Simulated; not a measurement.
Computed with DFT PBE, scalar-relativistic, plane waves, PAW. All cells share a 420 eV cutoff and Γ-centred k meshes spaced at most about 0.3 Å⁻¹ (about 0.25 or finer for metals, 2π included). No spin polarisation in the final relaxations.

Temperature and zero-point effects are left out.

Two forms of Nb2N were relaxed alike.

A.

```xyz
9
Lattice="5.3159 0.0000 0.0000 -2.6579 4.6037 0.0000 0.0000 0.0000 4.9882" Properties=species:S:1:pos:R:3 pbc="T T T"
Nb   -0.8866    1.5356    3.7477
Nb    1.7732    0.0000    3.7477
Nb    1.7713    3.0680    3.7477
Nb   -1.7713    3.0680    1.2405
Nb    3.5427    0.0000    1.2405
Nb    0.8866    1.5356    1.2405
N     2.6579    1.5346    2.4941
N     0.0000    3.0691    2.4941
N     0.0000    0.0000    0.0000
```

B.

```xyz
3
Lattice="3.1417 0.0000 0.0000 -1.5709 2.7208 0.0000 0.0000 0.0000 4.8453" Properties=species:S:1:pos:R:3 pbc="T T T"
Nb    1.5709    0.9069    1.2284
Nb    0.0000    1.8139    3.6169
N     0.0000    0.0000    2.4226
```

**Question.** Which form is favoured at zero pressure, and by what margin per atom?

**Answer.** A is lower, by 122 meV/atom. A has space group P-31m (No. 162), 13.6 Å³/atom and no gap on its mesh; B has the anti-cadmium iodide type, space group P-3m1 (No. 164), 13.8 Å³/atom and no gap. Counting N atoms around Nb (those within 1.25 times the shortest such distance or 1.15 times the sum of covalent radii, 1.27 where that leaves under three), A and B both have Nb 3. Origin: A is a Materials Project cell, relaxed; B is a Materials Project cell, relaxed.

Of two of the runs behind this (PBE cell relaxation; inputs of 3 to 9 atoms), the shorter took 90 s of wall time and the longer 4.7 min, on one thread of Arm Neoverse V2. Launch command: `dft run input.yaml --threads 1 --pin off --max-ram 2560MiB --backend cpu --events-out ev --progress --plain --runs-dir out`. The hosts were shared with other jobs. The program was a development build.
